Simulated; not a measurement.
Crystal: NbSb2.

```
CELL_PARAMETERS angstrom
5.11950 -1.81595 0.00000
5.11950 1.81595 0.00000
-4.17531 0.00000 7.21149
ATOMIC_POSITIONS crystal
Sb 0.40400 0.40400 0.60700
Sb 0.59600 0.59600 0.39300
Sb 0.85800 0.85800 0.97300
Sb 0.14200 0.14200 0.02700
Nb 0.15700 0.15700 0.69600
Nb 0.84300 0.84300 0.30400
```

* Program: an electronic-structure code
* Task: relaxation of cell and atoms
* Functional: PBEsol
* Potentials or basis: built-in PAW
* Cutoff: 420 eV (not typed: the program's choice for these potentials)
* k mesh: 8 × 8 × 4
* Occupations: fermi-dirac, width 0.05 eV
* Spin: no spin polarisation

At the start: volume 22.35 Å³/atom.

Question: How do energy, volume and symmetry change on relaxing?

Answer: It ends after 5 steps and the volume is 22.17 Å³/atom (-0.8 %); space group C2/m (No. 12, to 0.05 Å).

The path:
```tsv
step	energy change (eV)	largest force (eV/Å)	volume (Å³)
1	0.0000	0.7388	134.09
2	-0.0829	0.1555	133.54
3	-0.0860	0.0211	133.03
4	-0.0861	0.0020	133.01
5	-0.0858	0.0021	133.01
```

Final structure:
```cif
data_structure
_symmetry_space_group_name_H-M 'P 1'
_symmetry_Int_Tables_number 1
_cell_length_a 5.4238
_cell_length_b 5.4238
_cell_length_c 8.3100
_cell_angle_alpha 118.169
_cell_angle_beta 118.169
_cell_angle_gamma 38.947
_cell_volume 133.01
loop_
_atom_site_label
_atom_site_type_symbol
_atom_site_fract_x
_atom_site_fract_y
_atom_site_fract_z
_atom_site_occupancy
Sb1 Sb 0.40491 0.40491 0.61297 1
Sb2 Sb 0.59509 0.59509 0.38703 1
Sb3 Sb 0.85144 0.85144 0.96450 1
Sb4 Sb 0.14856 0.14856 0.03550 1
Nb1 Nb 0.15143 0.15143 0.68970 1
Nb2 Nb 0.84857 0.84857 0.31030 1
```

Caveat: the plane-wave basis is chosen anew once the cell has moved, so the energies of steps on either side of that aren't comparable; the PAW data sets come from PBE, with cores solved anew for the run's functional, which leaves a small shift of forces and pressure.

Timing: a run of the PBEsol cell relaxation behind this (6 atoms in its input) took 2.2 min (wall time) on one thread of Intel Xeon at 2.3 GHz, with a peak memory of 0.73 GiB. Command: `dft run input.yaml --threads 1 --pin off --max-ram 3584MiB --backend cpu --events-out ev --progress --plain --runs-dir out`. The host was shared, and the program was a development build.
